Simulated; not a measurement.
# SiRu: convergence with k mesh

Input of the first run (k mesh 3 × 3 × 3); the others differ in this setting and in those tied to it:

Contents of input.yaml:

```yaml
crystal:
  lattice:
    - [2.91612407, 0.0, 0.0]
    - [0.0, 2.91612407, 0.0]
    - [0.0, 0.0, 2.91612407]
  atoms:
    - { symbol: Ru, position: [0.0, 0.0, 0.0] }
    - { symbol: Si, position: [0.5, 0.5, 0.5] }
hamiltonian:
  xc: pbe
  pseudopotentials: { kind: paw }
  hubbard: { sites: [{ species: Ru, l: d, u_eff: 1.0 }] }
kpoints:
  mp_grid: { grid: [3, 3, 3] }
scf:
  occupations: { method: methfessel_paxton, width: 0.05 }
output:
  forces: true
  stress: true
  eigenvalues: true
```

Potentials or basis: built-in PAW.

Launch:

```console
$ dft run input.yaml --threads 2 --pin off --max-ram 5632MiB --backend cpu --events-out ev --progress --plain --runs-dir out
```

The cell comes from a database or a generator and needn't be the stable form of this composition.

Hardware: 2 threads of Intel(R) Xeon(R) Processor @ 2.50GHz (Skylake/Cascade Lake), on a shared host.

| k mesh | energy less the tightest run, at zero smearing (meV/atom) | pressure (GPa) | gap on the mesh (eV) | SCF cycles | CPU time (s) | peak memory (GiB) |
| --- | --- | --- | --- | --- | --- | --- |
| 3 × 3 × 3 | 58.00 | 2.94 | 1.256 | 8 | 2.4 | 0.28 |
| 4 × 4 × 4 | 93.36 | 7.69 | 0.000 | 9 | 3 | 0.28 |
| 5 × 5 × 5 | -0.23 | 4.35 | 0.677 | 7 | 3 | 0.28 |
| 7 × 7 × 7 | 22.08 | 5.94 | 0.000 | 7 | 3.8 | 0.29 |
| 8 × 8 × 8 | -3.98 | 4.08 | 0.000 | 8 | 4.7 | 0.3 |
| 10 × 10 × 10 | -4.18 | 4.75 | 0.000 | 8 | 6.6 | 0.32 |
| 12 × 12 × 12 | 2.61 | 4.61 | 0.000 | 7 | 7.9 | 0.34 |
| 15 × 15 × 15 | 0.00 | 4.77 | 0.000 | 7 | 10 | 0.36 |

Against the tightest run, the gap on the mesh stays within 0.01 eV from 7 × 7 × 7 on. Not settled before the last step: the energy (to 1 meV/atom), the pressure (to 0.1 GPa). Meshes of other sizes hit other points, so gaps and Fermi surfaces needn't settle smoothly. The tightest run that finished is the yardstick and may itself not be fully converged.

Caveat, for the tightest run too: U without spin polarisation on a metal has little footing; the U is typed as a test and isn't derived for this compound.
